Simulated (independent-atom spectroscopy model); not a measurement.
Simulated survey. Each area is atoms × Dirac-Hartree-Slater cross section × dipole angular factor (unpolarised light) × TPP-2M mean free path, with flat transmission and tabulated elemental binding energies, so there are no chemical shifts. The TPP-2M gap parameter is set to 0, which shortens the paths if the solid is an insulator. Listed are full shells bound by more than 14 eV, with kinetic energy above 150 eV and area above 1 % of the strongest (a doublet is listed only if both partners pass the cuts on binding and kinetic energy, and then whole if its stronger partner passes 1 %); Auger lines and the 2s levels of N, O and F are left out, and shallow levels are bands in real solids. Conditions: photon energy 1486.7 eV, 54.7° between source and analyser; density 8.601 g/cm³.

**Question.** Every element of the compound shows at least one peak. Which elements are present, and in what ratio?

| binding energy (eV) | relative intensity |
| --- | --- |
| 22.6 | 3.7 |
| 28.7 | 1.8 |
| 29.2 | 5.7 |
| 29.8 | 3.9 |
| 45.6 | 1.9 |
| 75.1 | 10.9 |
| 77.3 | 5.7 |
| 120.8 | 15.5 |
| 122.5 | 6.2 |
| 124.9 | 8.1 |
| 150.5 | 69.4 |
| 180.1 | 7.8 |
| 284.1 | 23.8 |
| 322.4 | 10.7 |
| 396.0 | 8.6 |
| 932.7 | 55.9 |
| 952.3 | 28.2 |
| 1096.7 | 14.9 |
| 1217.0 | 50.9 |
| 1241.1 | 100.0 |
| 1248.1 | 24.5 |
| 1276.9 | 63.8 |

In this model the signal per atom, relative to the largest, is 1.00 for the peak at 1241.1, 0.509 for the peak at 1217.0, 0.559 for the peak at 932.7.

**Answer.** TbCuGe. Assignments: 22.6 Tb 5p3/2, 28.7 Tb 5p1/2, 29.2 Ge 3d5/2, 29.8 Ge 3d3/2, 45.6 Tb 5s, 75.1 Cu 3p3/2, 77.3 Cu 3p1/2, 120.8 Ge 3p3/2, 122.5 Cu 3s, 124.9 Ge 3p1/2, 150.5 Tb 4d, 180.1 Ge 3s, 284.1 Tb 4p3/2, 322.4 Tb 4p1/2, 396.0 Tb 4s, 932.7 Cu 2p3/2, 952.3 Cu 2p1/2, 1096.7 Cu 2s, 1217.0 Ge 2p3/2, 1241.1 Tb 3d5/2, 1248.1 Ge 2p1/2, 1276.9 Tb 3d3/2. Intensity over signal per atom gives Tb 100.0/1.00 ≈ 100, Ge 50.9/0.509 ≈ 100, Cu 55.9/0.559 ≈ 100, in the ratio 1 : 1 : 1.
